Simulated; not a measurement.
This script makes a scan of the energy under strain of ZrNbCN, space group R3m with the program, Python API.

`strain_zrnbcn.py`
```python
import warnings

import dft as az
import numpy as np

VECTORS = np.array([
    [1.61401098, 0.93184967, 5.30240887],
    [-1.61401098, 0.93184967, 5.30240887],
    [0.0, -1.86369934, 5.30240887],
])
SITES = [
    ("Zr", [0.252351, 0.252351, 0.252351]),
    ("Nb", [0.746778, 0.746778, 0.746778]),
    ("C", [0.003276, 0.003276, 0.003276]),
    ("N", [0.497595, 0.497595, 0.497595]),
]


def on_lattice(cell):
    crystal = az.Crystal(lattice=az.Lattice.of(cell))
    for symbol, position in SITES:
        crystal = crystal.atom(symbol, position)
    return crystal

warnings.simplefilter("ignore", az.DeckWarning)

values = np.linspace(-0.03, 0.03, 7)
energies = []
for d in values:
    strain = np.diag([0, 0, d])
    cell = VECTORS @ (np.eye(3) + strain)
    calculation = (
        on_lattice(cell).calculation()
        .basis(21 * az.Ha)
        .occupations(az.OccupationsMethod.GAUSSIAN, width=0.1)
        .functional(az.Functional.PBESOL)
        .kpoints(13, 13, 13)
        .stress()
    )
    summary = calculation.run(threads=1, backend="cpu").report
    energies.append(summary["free_energy_ev"] / len(SITES))
    s = summary["stress_gpa"]
    print(f"d = {d:+.4f}  stress xx yy zz xy (GPa, compression positive): {s[0][0]:8.3f} {s[1][1]:8.3f} {s[2][2]:8.3f} {s[0][1]:8.3f}")
energies = np.array(energies)

for value, e in zip(values, energies):
    print(f"strain {value:7.3f}   E - Emin = {1000 * (e - energies.min()):9.3f} meV/atom")
np.savetxt("strain.csv", np.column_stack([values, energies]), fmt="%.6f", delimiter=",", header="strain,energy_eV_per_atom")
curvature = 2 * np.polyfit(values, energies, 3)[1]
volume = abs(np.linalg.det(VECTORS)) / len(SITES)
print(f"d2E/dd2 over the volume: {curvature / volume * 160.21766:.1f} GPa")
```

How much energy does this uniaxial strain cost, and what curvature follows?

Against the unstrained cell the energy per atom changes by -8.77 meV at one end of the scan and +38.72 meV at the other, and its second derivative over the volume is 445.7 GPa.

What the script printed:

Output of `python strain_zrnbcn.py`:
```text
d = -0.0300  stress xx yy zz xy (GPa, compression positive):   -5.975   -5.975    3.336    0.000
d = -0.0200  stress xx yy zz xy (GPa, compression positive):   -7.690   -7.690   -1.591    0.000
d = -0.0100  stress xx yy zz xy (GPa, compression positive):   -9.268   -9.268   -6.338    0.000
d = +0.0000  stress xx yy zz xy (GPa, compression positive):  -10.729  -10.729  -10.888    0.000
d = +0.0100  stress xx yy zz xy (GPa, compression positive):  -12.080  -12.080  -15.243    0.000
d = +0.0200  stress xx yy zz xy (GPa, compression positive):  -13.323  -13.323  -19.416    0.000
d = +0.0300  stress xx yy zz xy (GPa, compression positive):  -14.460  -14.460  -23.423    0.000
strain  -0.030   E - Emin =     0.641 meV/atom
strain  -0.020   E - Emin =     0.000 meV/atom
strain  -0.010   E - Emin =     2.972 meV/atom
strain   0.000   E - Emin =     9.415 meV/atom
strain   0.010   E - Emin =    19.182 meV/atom
strain   0.020   E - Emin =    32.132 meV/atom
strain   0.030   E - Emin =    48.135 meV/atom
d2E/dd2 over the volume: 445.7 GPa
```

File `strain.csv` afterwards:
```csv
# strain,energy_eV_per_atom
-0.030000,-2313.512677
-0.020000,-2313.513318
-0.010000,-2313.510346
0.000000,-2313.503903
0.010000,-2313.494136
0.020000,-2313.481186
0.030000,-2313.465184
```

What to keep in mind:
- Absolute energies stand on the zero of these potentials, so only differences at equal settings mean something.
- The run is spin-unpolarised.
- The curvature belongs to this strain pattern and to the cell's stress; it equals a single elastic constant only for simple patterns.
- In a metal a curvature from energy changes of a few meV or less hangs on mesh and smearing, in size and even in sign.
- At these settings the cell as given stands under about -11 GPa, so it isn't at this functional's equilibrium volume.
- This cell is a computed structure, which may not be the phase found in nature.
- The ions keep their fractional positions (clamped ions).
- Run time: 3.2 min on 1 thread of Arm Neoverse V2, on a shared host, peak memory 0.71 GiB.
